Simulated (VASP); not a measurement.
# ScAs: relaxation of cell and atoms with RPBE

Crystal: ScAs.

```
Sc As
1.0
     0.00000    2.77053    2.77053
     2.77053    0.00000    2.77053
     2.77053    2.77053    0.00000
Sc As
1 1
Direct
  0.00000 0.00000 0.00000
  0.50000 0.50000 0.50000
```

```yaml
Program: VASP 6.6.1
Task: relaxation of cell and atoms
Functional: RPBE
Potentials_or_basis: VASP PAW PBE potentials, release 64 (Sc_sv, As)
Cutoff: 600 eV
k_mesh: 12 × 12 × 12
Occupations: methfessel-paxton, width 0.1 eV
Spin: no spin polarisation
Further_INCAR_settings: ALGO = Normal; EDIFF = 1e-07; IBRION = 2; EDIFFG = -0.005; NSW = 90; ISIF = 3
```

```
Pressure after relaxing : 0.0 GPa
Band gap on the k mesh  : none (metal or under the smearing width)
```

Final structure:
```xyz
2
Lattice="0.0000 2.7705 2.7705 2.7705 0.0000 2.7705 2.7705 2.7705 0.0000" Properties=species:S:1:pos:R:3 pbc="T T T"
Sc    0.0000    0.0000    0.0000
As    2.7705    2.7705    2.7705
```

Levels at points of the mesh, in eV from the Fermi level:
```
           k point  band 6  band 7  band 8  band 9  band 10  band 11
(0.00, 0.00, 0.00)    0.79    0.79    0.79    0.96     0.96     0.96
(0.50, 0.00, 0.00)   -4.75   -1.93   -1.93    2.35     2.35     2.76
(0.50, 0.50, 0.00)   -3.67   -1.02   -1.02   -0.49     1.92     2.74
```

Wall time 16 s on 1 thread of Intel(R) Xeon(R) 6975P-C (Granite Rapids), with other jobs on the host, peak memory 0.21 GiB.

Caveat: the relaxation stopped at its first step, so nothing moved; the PAW data sets were made with another functional, which shifts forces and pressure a little.
